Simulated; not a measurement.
## Electron masses and the choice of a transistor channel

Plane-wave DFT, PBE, scalar-relativistic PAW potentials, cutoff 420 eV, no spin-orbit coupling; no spin polarisation. Relaxed crystals whose conduction band edge is a single valley at Γ; masses by central differences along the Cartesian axes of the standard setting.

```tsv
crystal	gap (eV)	gap kind	m_x	m_y	m_z (mₑ)
SnO₂ (P4_2/mnm)	0.68	direct	0.17	0.17	0.157
InP (F-43m)	0.44	direct	0.039	0.039	0.039
Na₂Te (Fm-3m)	2.03	direct	0.215	0.215	0.215
ZnO (P6_3mc)	0.74	direct	0.137	0.137	0.138
TiO₂ (P4_2/mnm)	1.86	direct	1.16	1.16	0.577
```

Q: Take a film 7 nm thick, normal along z, current along x, at 300 K. Work out the injection velocity, the density-of-states capacitance and the confinement shift.

A: For a non-degenerate gas v_T = √(2k_BT/πm_x) = 5.38×10⁶ cm/s ÷ √(m_x/mₑ); one valley with both spins has C_Q = e²√(m_x m_y)/πħ² = 66.9 μF/cm² × √(m_x m_y)/mₑ; hard walls lift the first subband by ħ²π²/(2m_z t²) = 376 meV nm² ÷ (t² m_z/mₑ).
```csv
crystal,v_T (10⁷ cm/s),C_Q (μF/cm²),shift (meV)
SnO₂ (P4_2/mnm),1.30,11.4,49
InP (F-43m),2.72,2.6,197
Na₂Te (Fm-3m),1.16,14.4,36
ZnO (P6_3mc),1.45,9.2,56
TiO₂ (P4_2/mnm),0.50,77.6,13
```

Q: With a gate oxide of 1 nm equivalent thickness (3.45 μF/cm²), which gives the most current per gate overdrive in the ballistic limit?

A: The gate capacitance is the series value C_G = 1/(1/C_ox + 1/C_Q), and the current goes as C_G v_T: InP (F-43m) 1.00, ZnO (P6_3mc) 0.90, SnO₂ (P4_2/mnm) 0.85, Na₂Te (Fm-3m) 0.80, TiO₂ (P4_2/mnm) 0.41 (relative). For an isotropic mass C_G v_T peaks where C_Q = C_ox, at about 0.05 mₑ. This measure doesn't part those within 10 % of the top value: InP (F-43m), ZnO (P6_3mc). C_Q is the degenerate value and v_T the non-degenerate one; at high drain bias only forward-going states fill, which halves C_Q, while degeneracy raises the velocity, so values within about 10 % of each other aren't ranked. Scattering and the charge centroid are left out, and so are side valleys, which confinement lifts less and can make the lowest. Compounds of alkali metals are ruled out in practice, since their ions drift in the gate field. In oxides whose conduction band is of d states, electrons tend to self-trap as polarons, and the band mass says little. Where the shift is under 25 meV (TiO₂ (P4_2/mnm)) higher subbands (the second lies three shifts above the first) fill in part at 300 K, so C_Q is larger than given. Where the shift is over a third of the gap (InP (F-43m)) the band isn't parabolic that far up, so the true shift is smaller and the mass larger. Semilocal functionals give gaps too small and so, as a rule, masses too light.

Spin-orbit coupling, left out, matters for the members with heavy elements.

Cost: about 4.9 core-minutes for the runs cited, on Arm Neoverse V1, Arm Neoverse V2 (shared hosts).